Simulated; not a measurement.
Crystal: MnS.

```xyz
2
Lattice="0.0000 2.4735 2.4735 2.4735 0.0000 2.4735 2.4735 2.4735 0.0000" Properties=species:S:1:pos:R:3 pbc="T T T"
Mn    0.0000    0.0000    0.0000
S     3.7102    3.7102    3.7102
```

The cell is a database's computed one.

Base run:

* Program: an electronic-structure code
* Functional: r2SCAN
* Potentials or basis: built-in PAW
* Cutoff: 500 eV (not typed: the program's choice for these potentials)
* k mesh: 9 × 9 × 9
* Occupations: fermi-dirac, width 0.05 eV
* Spin: collinear spin, ferromagnetic start
* Starting moments: [4.0, 0.0] μB

Its results: band gap on the k mesh none (metal or under the smearing width); pressure 33.4 GPa; net moment 3.69 μB per cell; site moments Mn +3.14; S +0.03 μB.

Task: The run is repeated on the same cell with these changes: functional from r2SCAN to LDA; cutoff from 500 eV (not typed: the program's choice for these potentials) to 420 eV (not typed: the program's choice for these potentials); hubbard terms from none to Mn d U = 4.5 eV; hubbard projectors from none to ortho-atomic (the default). What comes out?

Result: Band gap on the k mesh none (metal or under the smearing width); pressure 46.2 GPa; net moment 4.53 μB per cell; site moments Mn +3.71; S +0.08 μB.

Several settings changed at once, so the effect can't be laid on one alone.

Caveats: the magnetic or orbital state may not be the lowest; the pressure on the cell as given is tens of GPa; a cell with one magnetic atom can't hold antiferromagnetic order, which such compounds often take; the PAW data sets come from PBE, with cores solved anew for the run's functional, which leaves a small shift of forces and pressure; semilocal functionals often make such compounds metallic where correlation or magnetic order opens a gap, which also shifts bond lengths (some runs).

Wall-clock times with 2 atoms in the input: LDA+U band structure, 6.2 s; r2SCAN band structure, 12 s. They ran on 2 threads of AMD EPYC 7B13 (Zen 3). Launch command: `dft run input.yaml --threads 2 --pin off --max-ram 5120MiB --backend cpu --events-out ev --progress --plain --runs-dir out`. The times give a sense of scale, and aren't a controlled comparison. The hosts were shared, so the times are rough. The program was a development build.
